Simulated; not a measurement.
# InGaN2 (P3m1): how far a G0W0 gap depends on its settings, part 3 of 3

Plane waves.

## (7) Starting from PBE

The input, input.yaml:

```yaml
crystal:
  lattice:
    - [3.359385202, 0.0, 0.0]
    - [-1.679692601, 2.909312926, 0.0]
    - [0.0, 0.0, 5.5048224418]
  atoms:
    - { symbol: In, position: [0.0, 0.0, 0.9976331357] }
    - { symbol: Ga, position: [0.6666666667, 0.3333333333, 0.4954792137] }
    - { symbol: "N", position: [0.6666666667, 0.3333333333, 0.1462007802] }
    - { symbol: "N", position: [0.0, 0.0, 0.6022858705] }
kpoints:
  mp_grid: { grid: [6, 6, 2] }
hamiltonian:
  xc: pbe
scf:
  occupations: { method: fixed }
gw:
  n_empty_bands: 202
  ecut_chi: 140
  qp_bands: [v2, c2]
  qp_kpoints: band_edges
  screening: { model: contour_deformation }
```

Command:

```
dft run input.yaml --threads 2 --pin off --max-ram 3686MiB --backend cpu --events-out ev --progress --plain --runs-dir out
```

The program printed (excerpt; [...] marks lines left out):

```text
Warning: RAYON_NUM_THREADS=2 ignored (pool sized by the plan → 2); use --threads N
[...]
Pseudopotentials: kind: paw
Pseudopotential: In, paw, valence charge 13, recommended cutoff 420 eV (normal), In.paw
Pseudopotential: Ga, paw, valence charge 13, recommended cutoff 420 eV (normal), Ga.paw
Pseudopotential: N, paw, valence charge 5, recommended cutoff 420 eV (normal), N.paw
Functional definition: PBE
[...]
Crystal: 4 atoms, lattice volume = 53.801 Å³
[...]
    11    19     13.8258    -9.6803    -4.5322   -14.4742  0.7184    14.0963    14.0876  root
    11    20     14.5835    -9.0211    -4.6024   -13.8410  0.7208    14.8064    14.8010  root
    13    17      7.9399   -21.8431     3.4800   -17.9257  0.6820     7.4822     7.5025  root
    13    18      8.4884   -21.5061     3.3570   -17.7807  0.6819     8.1044     8.1200  root
    13    19     15.0948    -9.9513    -5.1462   -15.4697  0.7083    15.4836    15.4670  root
    13    20     15.1955    -8.2927    -4.8067   -13.2938  0.7198    15.3942    15.3898  root
```

Run time: 1.9 min. Hardware: 2 threads of Arm Neoverse V1, shared host; peak memory 0.57 GiB.

On its 6×6×2 mesh the gap goes from 0.35 eV (PBE) to 0.83 eV, a shift of +0.48 eV, with 202 empty bands and a screening cutoff of 140 eV. The renormalisation factors Z of the two edge bands lie between 0.68 and 0.73.

## (8) A plasmon pole in place of the full frequency dependence

Edit input.yaml of step 7 so:

```diff
@@ -13,3 +13,3 @@
 hamiltonian:
-  xc: pbe
+  xc: r2scan
 scf:
@@ -21,2 +21,2 @@
   qp_kpoints: band_edges
-  screening: { model: contour_deformation }
+  screening: { model: godby_needs }
```

Command:

```
dft run input.yaml --threads 2 --pin off --max-ram 3686MiB --backend cpu --events-out ev --progress --plain --runs-dir out
```

The program printed (excerpt; [...] marks lines left out):

```text
Warning: RAYON_NUM_THREADS=2 ignored (pool sized by the plan → 2); use --threads N
[...]
[... 5 set-up lines as earlier in the session ...]
[...]
Crystal: 4 atoms, lattice volume = 53.801 Å³
[...]
    12    19     14.5329    -7.2903    -4.2337   -11.4994  0.8339    14.5083    14.5083  root
    12    20     16.3345   -10.3208    -5.0785   -16.0315  0.7984    16.9691    16.9668  root
    13    17      7.6428   -21.8762     3.3584   -18.2598  0.7874     7.3845     7.3848  root
    13    18      8.2141   -21.5464     3.2632   -18.0779  0.7853     8.0086     8.0089  root
    13    19     15.3858    -9.7465    -4.8875   -15.0431  0.8202    15.7957    15.7949  root
    13    20     15.4570    -8.0760    -4.6299   -12.8619  0.8277    15.6131    15.6129  root
```

Wall time 2.2 min (2 threads of Arm Neoverse V1, shared host); peak memory 0.76 GiB.

With 202 empty bands and 140 eV for the screening, the 6×6×2 mesh shows 0.67 eV for r2SCAN and 1.06 eV for the quasiparticles (+0.39 eV). The renormalisation factors Z of the two edge bands lie between 0.79 and 0.83.

## (9) A finer mesh, 6×6×4

Edit input.yaml of step 8 so:

```diff
@@ -11,3 +11,3 @@
 kpoints:
-  mp_grid: { grid: [6, 6, 2] }
+  mp_grid: { grid: [6, 6, 4] }
 hamiltonian:
@@ -17,6 +17,6 @@
 gw:
-  n_empty_bands: 202
-  ecut_chi: 140
+  n_empty_bands: 87
+  ecut_chi: 80
   qp_bands: [v2, c2]
   qp_kpoints: band_edges
-  screening: { model: godby_needs }
+  screening: { model: contour_deformation }
```

Command:

```
dft run input.yaml --threads 2 --pin off --max-ram 3686MiB --backend cpu --events-out ev --progress --plain --runs-dir out
```

The program printed (excerpt; [...] marks lines left out):

```text
Warning: RAYON_NUM_THREADS=2 ignored (pool sized by the plan → 2); use --threads N
[...]
[... 5 set-up lines as earlier in the session ...]
[...]
Crystal: 4 atoms, lattice volume = 53.801 Å³
[...]
    21    19     14.5325    -7.3184    -4.0283   -11.5002  0.7617    14.6881    14.6861  root
    21    20     16.3347   -10.3267    -4.9854   -16.0325  0.7091    17.1444    17.0551  root ?
    23    17      7.6425   -21.8172     3.5255   -18.2581  0.7125     7.6088     7.6089  root
    23    18      8.2142   -21.4807     3.4407   -18.0756  0.7119     8.2497     8.2499  root
    23    19     15.3854    -9.8041    -4.6935   -15.0430  0.7417    15.9840    15.9308  root
    23    20     15.4563    -8.1207    -4.4220   -12.8616  0.7505    15.7865    15.7751  root
```

Wall time 1.9 min (2 threads of Arm Neoverse V1, shared host); peak memory 0.51 GiB.

With 87 empty bands and 80 eV for the screening, the 6×6×4 mesh shows 0.67 eV for r2SCAN and 0.99 eV for the quasiparticles (+0.32 eV). The renormalisation factors Z of the two edge bands lie between 0.70 and 0.76.

## (10) Norm-conserving pseudopotentials

Edit input.yaml of step 9 so:

```diff
@@ -11,5 +11,6 @@
 kpoints:
-  mp_grid: { grid: [6, 6, 4] }
+  mp_grid: { grid: [6, 6, 2] }
 hamiltonian:
   xc: r2scan
+  pseudopotentials: { kind: nc }
 scf:
@@ -17,4 +18,4 @@
 gw:
-  n_empty_bands: 87
-  ecut_chi: 80
+  n_empty_bands: 202
+  ecut_chi: 140
   qp_bands: [v2, c2]
```

Command:

```
dft run input.yaml --threads 2 --pin off --max-ram 3686MiB --backend cpu --events-out ev --progress --plain --runs-dir out
```

The program printed (excerpt; [...] marks lines left out):

```text
Warning: RAYON_NUM_THREADS=2 ignored (pool sized by the plan → 2); use --threads N
[...]
Pseudopotentials: kind: nc
Pseudopotential: In, nc, valence charge 13, recommended cutoff 1220 eV (normal), In.nc.paw
Pseudopotential: Ga, nc, valence charge 13, recommended cutoff 1230 eV (normal), Ga.nc.paw
Pseudopotential: N, nc, valence charge 5, recommended cutoff 1252 eV (normal), N.nc.paw
[... 1 set-up line as earlier in the session ...]
[...]
Crystal: 4 atoms, lattice volume = 53.801 Å³
[...]
    12    19     14.9005    -7.2944    -4.2267   -11.5061  0.7590    14.8856    14.8855  root
    12    20     16.7145   -10.3513    -5.2601   -16.0805  0.7024    17.2088    17.1836  root
    13    17      8.0120   -21.8877     3.3207   -18.2724  0.7069     7.7102     7.7173  root
    13    18      8.5871   -21.5651     3.2231   -18.0974  0.7056     8.3379     8.3425  root
    13    19     15.7631    -9.7873    -4.9861   -15.1096  0.7346    16.1100    16.0992  root
    13    20     15.8380    -8.0961    -4.6648   -12.8939  0.7446    15.9724    15.9711  root
```

Wall time 4.4 min (2 threads of Arm Neoverse V1, shared host); peak memory 1.1 GiB.

On its 6×6×2 mesh the gap goes from 0.70 eV (r2SCAN) to 1.15 eV, a shift of +0.45 eV, with 202 empty bands and a screening cutoff of 140 eV. The renormalisation factors Z of the two edge bands lie between 0.70 and 0.76.

## (11) All runs side by side

What follows sums up all 3 parts.

| start | potentials | frequencies | empty bands | cutoff (eV) | mesh | Kohn-Sham gap (eV) | G0W0 gap (eV) |
| --- | --- | --- | --- | --- | --- | --- | --- |
| r2SCAN | PAW | full | 87 | 80 | 6×6×2 | 0.67 | 0.94 |
| r2SCAN | PAW | full | 202 | 140 | 6×6×2 | 0.67 | 1.07 |
| r2SCAN | PAW | full | 371 | 210 | 6×6×2 | 0.67 | 1.09 |
| HSE06 | PAW | full | 202 | 140 | 6×6×2 | 1.41 | 1.56 |
| LDA | PAW | full | 202 | 140 | 6×6×2 | 0.34 | 0.88 |
| PBE | PAW | full | 202 | 140 | 6×6×2 | 0.35 | 0.83 |
| r2SCAN | PAW | pole | 202 | 140 | 6×6×2 | 0.67 | 1.06 |
| r2SCAN | PAW | full | 87 | 80 | 6×6×4 | 0.67 | 0.99 |
| r2SCAN | NC | full | 202 | 140 | 6×6×2 | 0.70 | 1.15 |

Gaps are those on each run's own mesh.

**Reading.** With bands and cutoff raised together, from 87 bands at 80 eV to 371 at 210 eV, the gap moves by +0.15 eV, and on the last rung by +0.02 eV; extrapolated in 1/N from the last two rungs, the limit on this k mesh would lie near 1.1 eV. The starting point matters: against r2SCAN, HSE06 gives +0.49 eV, LDA gives -0.19 eV, PBE gives -0.24 eV. The plasmon pole changes the gap by -0.015 eV. Norm-conserving potentials change it by +0.077 eV. On the finer mesh the quasiparticle shift is +0.32 eV, against +0.27 eV on the coarse one. Spin-orbit coupling is left out.
